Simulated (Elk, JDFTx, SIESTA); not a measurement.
## GaSb: programs and potentials compared

```
Sb Ga
1.0
     0.00000    3.05900    3.05900
     3.05900    0.00000    3.05900
     3.05900    3.05900    0.00000
Sb Ga
1 1
Direct
  0.75000 0.75000 0.75000
  0.00000 0.00000 0.00000
```

Alike in all runs: task equation of state; functional PBEsol; k mesh 8 × 8 × 8; occupations fermi-dirac, width 0.05 eV; no spin polarisation; no spin-orbit coupling.

| program and potentials | plane-wave cutoff (eV) | notes | equilibrium volume (Å³/atom) | bulk modulus (GPa) |
| --- | --- | --- | --- | --- |
| SIESTA, files PseudoDojo sr-pbesol-0.4.1-standard, DZP (energy shift 0.003 Ry; two zetas on semicore shells) | - | atomic basis | 28.62 | 49.7 |
| JDFTx, PseudoDojo-SR-PBEsol-0.4.1-standard with smoothed tails | 1088 | - | 28.58 | 51.0 |
| Elk, all-electron APW+lo, large basis | - | - | ? | ? |

Q: Estimate from the other rows what the run with Elk, all-electron APW+lo, large basis gave.

A: Equilibrium volume 28.55 Å³/atom; bulk modulus 50.9 GPa. The other rows, which needn't bracket it: equilibrium volume 28.58 to 28.62; bulk modulus 49.7 to 51.0.

Wall time of the runs with 2 atoms in the input, where recorded: PBEsol equation of state in SIESTA, 8.1 min on one thread of Arm Neoverse V1. Each time covers all that its run computed. The hosts were shared with other jobs.
